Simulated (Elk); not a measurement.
## Compton profiles of ZnAu (Pm-3m)

```xyz
2
Lattice="3.1470 0.0000 0.0000 0.0000 3.1470 0.0000 0.0000 0.0000 3.1470" Properties=species:S:1:pos:R:3 pbc="T T T"
Zn    1.5735    1.5735    1.5735
Au    0.0000    0.0000    0.0000
```

Unless marked otherwise, the numbers come from PBEsol, all-electron APW+lo in Elk 11.2.3 with local patches, scalar-relativistic. k mesh 8×8×8, Fermi-Dirac smearing of 0.027 eV, RKmax 7.5. Cell and positions are as listed in the database, not relaxed.

The momentum density of the 49 electrons in bands (cores left out) is summed up to 8 bohr⁻¹ and integrated over planes: J(p) = ∬ ρ(p) d²p⊥, in electrons a cell per bohr⁻¹, impulse approximation, no correlation correction.

What are the directional profiles (Cartesian directions)?

```csv
p (bohr⁻¹),J[100],J[110],J[111]
0.00,10.455,10.308,10.377
0.25,10.179,10.150,10.123
0.50,9.227,9.293,9.202
0.75,7.840,7.834,7.845
1.00,7.016,6.986,7.030
1.25,6.149,6.181,6.199
1.50,5.261,5.207,5.306
1.75,4.363,4.447,4.406
2.00,3.672,3.717,3.591
2.25,3.080,3.015,3.038
2.50,2.557,2.535,2.559
2.75,2.110,2.127,2.147
3.00,1.770,1.771,1.800
3.25,1.528,1.525,1.508
3.50,1.326,1.326,1.311
3.75,1.158,1.153,1.150
4.00,1.017,1.020,1.020
```

How many electrons have |p| along the first direction under 4 bohr⁻¹?

Twice the area under J[100] is 36.49 (the cutoff trims the planes, and the coarse grid in p adds an error of a per cent or so) of 49; the rest lies at higher momentum, in the tails that orthogonality to the cores and any tightly bound shells give, or beyond the cutoff.

Limits of these numbers: no spin-orbit coupling on heavy atoms; this read-out of Elk was held against a second program or published values on a few crystals only; momentum cutoff trims the tails of tight shells; anisotropy of a metal carries mesh noise.

The Elk run behind this (2 atoms in its input, one SCF iteration) needed 39 s (wall time) on one thread of AMD EPYC 9R45 (Zen 5). Command: `OMP_NUM_THREADS=1 elk`. The host was shared with other jobs.
